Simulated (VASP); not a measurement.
# CsH (Fm-3m) in VASP: a series of runs, part 2 of 2

VASP 6.6.1. Earlier steps stand in the parts before.

**3. Single point, PBE**

Contents of run.py:

```python
from ase.calculators.vasp import Vasp
from ase.dft.bandgap import bandgap
from ase.io import read

atoms = read('POSCAR')
calc = Vasp(
    directory='calc',
    xc='pbe',
    pp='PBE',
    setups='recommended',
    prec='Accurate',
    encut=520,
    ediff=1e-06,
    ismear=0,
    sigma=0.02,
    lreal=False,
    lasph=True,
    nelm=100,
    algo='Fast',
    isif=2,
    lwave=False,
    lcharg=True,
    lelf=True,
    lvhar=True,
    kpts=[7, 7, 7],
    gamma=True,
)
atoms.calc = calc

print('energy (eV):', atoms.get_potential_energy())
print('free energy (eV):', atoms.get_potential_energy(force_consistent=True))
print('forces (eV/A):')
print(atoms.get_forces())
print('stress (eV/A^3, Voigt):', atoms.get_stress())
print('Fermi level (eV):', calc.get_fermi_level())
gap, top, bottom = bandgap(calc)
print('band gap (eV):', gap, 'from (spin, k, band)', top, 'to', bottom)
```

Contents of POSCAR:

```
CsH
1.0
    0.0000000000      3.1880000000      3.1880000000
    3.1880000000      0.0000000000      3.1880000000
    3.1880000000      3.1880000000      0.0000000000
Cs H
1 1
Direct
    0.0000000000      0.0000000000      0.0000000000
    0.5000000000      0.5000000000      0.5000000000
```

Potentials or basis: VASP PAW PBE potentials, release 64 (Cs_sv, H).

Launch:

```sh
$ python run.py
```

Wall time 30 s (1 thread of AMD EPYC 7R43 (Zen 3), shared host); peak memory 0.16 GiB.

Results (log left out):

```yaml
Free_energy: -4.5496 eV
Pressure: 0.3 GPa
Band_gap_on_the_k_mesh: 2.56 eV, direct
```

Levels at points of the mesh, in eV from the valence-band top:
| k point | band 1 | band 2 | band 3 | band 4 | band 5 | band 6 | band 7 | band 8 | band 9 |
| --- | --- | --- | --- | --- | --- | --- | --- | --- | --- |
| (0.00, 0.00, 0.00) | -21.33 | -7.79 | -7.79 | -7.79 | -1.60 | 5.33 | 5.33 | 5.33 | 5.99 |

Caveat: spin-orbit coupling is left out, which moves the levels of the heavy elements; an odd mesh through Γ misses points on the zone boundary, where band edges often lie.

**4. Relaxation of the atoms, PBE+D3 (volume scaled by 1.04)**

Contents of run.py:

```python
from ase.calculators.vasp import Vasp
from ase.io import read
from ase.optimize import BFGS

atoms = read('POSCAR')
calc = Vasp(
    directory='calc',
    xc='pbe',
    pp='PBE',
    setups={'base': 'minimal', 'H': '_h'},
    prec='Accurate',
    encut=900,
    ediff=1e-07,
    ismear=0,
    sigma=0.1,
    lreal=False,
    lasph=True,
    nelm=80,
    algo='Fast',
    isif=2,
    lwave=False,
    lcharg=False,
    ivdw=11,
    kpts=[7, 7, 7],
    gamma=True,
)
atoms.calc = calc
opt = BFGS(atoms, trajectory='relax.traj')
converged = opt.run(fmax=0.005, steps=40)
print('converged:', converged)

print('energy (eV):', atoms.get_potential_energy())
print('free energy (eV):', atoms.get_potential_energy(force_consistent=True))
print('forces (eV/A):')
print(atoms.get_forces())
print('stress (eV/A^3, Voigt):', atoms.get_stress())
print('Fermi level (eV):', calc.get_fermi_level())
print('cell (A, degrees):', atoms.cell.cellpar())
print('volume (A^3):', atoms.get_volume())
print('scaled positions:')
print(atoms.get_scaled_positions())
```

Contents of POSCAR:

```
CsH
1.0
    0.0000000000      3.2299521794      3.2299521794
    3.2299521794      0.0000000000      3.2299521794
    3.2299521794      3.2299521794      0.0000000000
Cs H
1 1
Direct
    0.0000000000      0.0000000000      0.0000000000
    0.5000000000      0.5000000000      0.5000000000
```

Potentials or basis: VASP PAW PBE potentials, release 64 (Cs_sv, H_h).

Launch:

```sh
$ python run.py
```

Standard output:

```text
Step     Time          Energy          fmax
BFGS:    0 --:--:--       -4.706138        0.000000
converged: True
energy (eV): -4.70613797
free energy (eV): -4.70613797
forces (eV/A):
[[ 0.  0.  0.]
 [-0. -0. -0.]]
stress (eV/A^3, Voigt): [ 0.00234261  0.00234261  0.00234261  0.         -0.         -0.        ]
Fermi level (eV): 0.25354539
cell (A, degrees): [ 4.56784218  4.56784218  4.56784218 60.         60.         60.        ]
volume (A^3): 67.39354059909174
scaled positions:
[[0.  0.  0. ]
 [0.5 0.5 0.5]]
```

OUTCAR:

```text
ENCUT = 900.000000
   EDIFF = 1.00e-07
   GGA = PE
   PREC = Accurate
   ISIF = 2
   ISMEAR = 0
   NELM = 80
   IVDW = 11
   LASPH = .TRUE.
   LREAL = .FALSE.
 IVDW          = 11

 ion  position               nearest neighbor table
   1  0.000  0.000  0.000-
   2  0.500  0.500  0.500-
[... 439 lines left out ...]
  Total      -0.15788    -0.15788    -0.15788     0.00000     0.00000     0.00000
  in kB      -3.75327    -3.75327    -3.75327     0.00000     0.00000     0.00000
  external pressure =       -3.75 kB  Pullay stress =        0.00 kB

 VOLUME and BASIS-vectors are now :
 -----------------------------------------------------------------------------
  energy-cutoff  :      900.00
  volume of cell :       67.39
      direct lattice vectors                 reciprocal lattice vectors
     0.000000000  3.229952179  3.229952179    -0.154801053  0.154801053  0.154801053
     3.229952179  0.000000000  3.229952179     0.154801053 -0.154801053  0.154801053
     3.229952179  3.229952179  0.000000000     0.154801053  0.154801053 -0.154801053

 POSITION                                       TOTAL-FORCE (eV/Angst)
 -----------------------------------------------------------------------------------
      0.00000      0.00000      0.00000         0.000000      0.000000      0.000000
      3.22995      3.22995      3.22995        -0.000000     -0.000000     -0.000000
 -----------------------------------------------------------------------------------
    total drift:                               -0.000000     -0.000000     -0.000000

  FREE ENERGIE OF THE ION-ELECTRON SYSTEM (eV)
  ---------------------------------------------------
  free  energy   TOTEN  =        -4.7061379744 eV

  energy  without entropy=       -4.7061379743  energy(sigma->0) =       -4.70613797
```

INCAR:

```text
ENCUT = 900.000000
SIGMA = 0.100000
EDIFF = 1.00e-07
ALGO = Fast
GGA = PE
PREC = Accurate
ISIF = 2
ISMEAR = 0
NELM = 80
IVDW = 11
LASPH = .TRUE.
LCHARG = .FALSE.
LWAVE = .FALSE.
LREAL = .FALSE.
```

Wall time 60 s (1 thread of AMD EPYC 7R43 (Zen 3), shared host); peak memory 0.29 GiB.

What came out:

* Free energy: -4.7061 eV
* Pressure after relaxing: -0.4 GPa
* Band gap on the k mesh: 2.59 eV, direct
* Dispersion energy per atom: -0.078 eV

Final structure:
```
Cs H
1.0
     0.00000    3.22995    3.22995
     3.22995    0.00000    3.22995
     3.22995    3.22995    0.00000
Cs H
1 1
Cartesian
  0.0000 0.0000 0.0000
  3.2300 3.2300 3.2300
```

Levels at points of the mesh, in eV from the valence-band top:
| k point | band 2 | band 3 | band 4 | band 5 | band 6 | band 7 | band 8 | band 9 |
| --- | --- | --- | --- | --- | --- | --- | --- | --- |
| (0.00, 0.00, 0.00) | -7.82 | -7.82 | -7.82 | -1.52 | 5.33 | 5.33 | 5.33 | 5.84 |

Caveat: the relaxation stopped at its first step, so nothing moved; spin-orbit coupling is left out, which moves the levels of the heavy elements; an odd mesh through Γ misses points on the zone boundary, where band edges often lie.

**5. The reference run**

An earlier run on the cell as given: functional PBEsol; potentials or basis VASP PAW PBE potentials, release 64 (Cs_sv, H); cutoff 520 eV; k mesh 7 × 7 × 7; occupations fermi-dirac, width 0.05 eV; no spin polarisation.

- Pressure: -0.5 GPa
- Band gap on the k mesh: 2.39 eV, direct

**6. The runs side by side**

```csv
task,level,potentials or basis,cell,cutoff (eV),smearing,optimiser,ladder,gap on the mesh (eV),pressure (GPa)
single point,PBE,"VASP PAW PBE potentials, release 64 (Cs_sv, H)",as given,520,gaussian 0.02 eV,-,-,2.56,0.3
relaxation of the atoms,PBE+D3,"VASP PAW PBE potentials, release 64 (Cs_sv, H_h)",atoms relaxed from: volume scaled by 1.04,900,gaussian 0.1 eV,BFGS,-,2.59,-0.4
single point,PBEsol,"VASP PAW PBE potentials, release 64 (Cs_sv, H)",as given,520,fermi-dirac 0.05 eV,-,free,2.39,-0.5
```

Alike in all rows: no spin polarisation; k mesh 7 × 7 × 7.

Caveats: spin-orbit coupling is left out, which moves the levels of the heavy elements; an odd mesh through Γ misses points on the zone boundary, where band edges often lie; the relaxation stopped at its first step, so nothing moved (some runs); the PAW data sets were made with another functional, which shifts forces and pressure a little (some runs).

Total energies depend on the potentials used, so only differences within one code and one set of settings carry meaning.
